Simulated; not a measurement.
Structure: CsTe2O6 (R-3m) from a database of computed structures, at its r2SCAN minimum. Cs has 18 O at 3.20–3.90 Å; Te has 6 O at 1.90–1.95 Å; Te has 6 O at 2.10 Å; O has 2 Te at 1.95 Å and 3 Cs at 3.21–3.90 Å; O has 2 Te at 1.90–2.10 Å and 3 Cs at 3.20–3.70 Å.

Space group R-3m:H (No. 166). a = 7.317 Å, b = 7.317 Å, c = 18.371 Å, α = 90.00°, β = 90.00°, γ = 120.00°

| atom | site | symmetry | x | y | z |
| --- | --- | --- | --- | --- | --- |
| Cs | 6c | 3m | 0.6667 | 0.3333 | 0.2106 |
| Te | 9e | .2/m | 0.5000 | 0.5000 | 0.0000 |
| Te | 3b | -3m | 0.3333 | 0.6667 | 0.1667 |
| O | 18h | .m | 0.2600 | 0.1300 | 0.3149 |
| O | 18h | .m | 0.6059 | 0.8029 | 0.2319 |

The questions ask for values computed with a PAW code on this geometry. No magnetic order and no zero-point or thermal motion.

Q: Is there a gap with r2SCAN, and of what kind?

A: r2SCAN gives an indirect gap of 0.97 eV, from k = (0.396, 0.495, -0.391) to T; the least direct gap is 0.98 eV at T. Least and direct gap differ so little that the kind isn't settled.

Q: What does PBE give for the gap (4×4×4 mesh)?

A: PBE gives an indirect gap of 0.79 eV, from T–H₂ (0.40 of the way from T) to T; the least direct gap is 0.80 eV at T. Least and direct gap differ so little that the kind isn't settled. The gap differs by -0.18 eV from r2SCAN's.

Q: Estimate the gap with PBE+SOC on 4×4×4.

A: The PBE+SOC gap is indirect, 0.796 eV (k = (0.396, 0.495, -0.391) to T), below the direct gap of 0.799 eV at T. Least and direct gap differ so little that the kind isn't settled. Spin-orbit coupling itself accounts for +0.001 eV. The gap differs by -0.17 eV from r2SCAN's.

Q: What does HSE06 give for the gap (4×4×4 mesh)?

A: The HSE06 gap is indirect, 1.53 eV (k = (0.396, 0.495, -0.391) to T), below the direct gap of 1.55 eV at T. Least and direct gap differ so little that the kind isn't settled. The gap differs by +0.56 eV from r2SCAN's.

Only the levels marked +SOC include spin-orbit coupling.

Where an edge lies off the special points, it is a point of the mesh or the k point where a search put PBE's edge or least direct gap, reused for the other functionals, whose own edges may lie a little apart; PBE's own value is read along its path and can be a few hundredths of an eV high.

Coordinates of k points refer to the reciprocal vectors of the primitive cell of the runs.

Run times: 6 timed runs behind this (inputs of 18 atoms) took 4.9 s to 2.3 min of wall time each (median 15 s), on one NVIDIA H100 GPU, with 4 threads of AMD EPYC 7R13 (Zen 3). Among them: r2SCAN single point, 8.5 s; PBE band structure, 12 s; PBE relaxation, 18 s; r2SCAN relaxation, 19 s; HSE06 single point, 2.3 min. The times give a sense of scale, and aren't a controlled comparison. The hosts were shared with other jobs. The program was a development build.
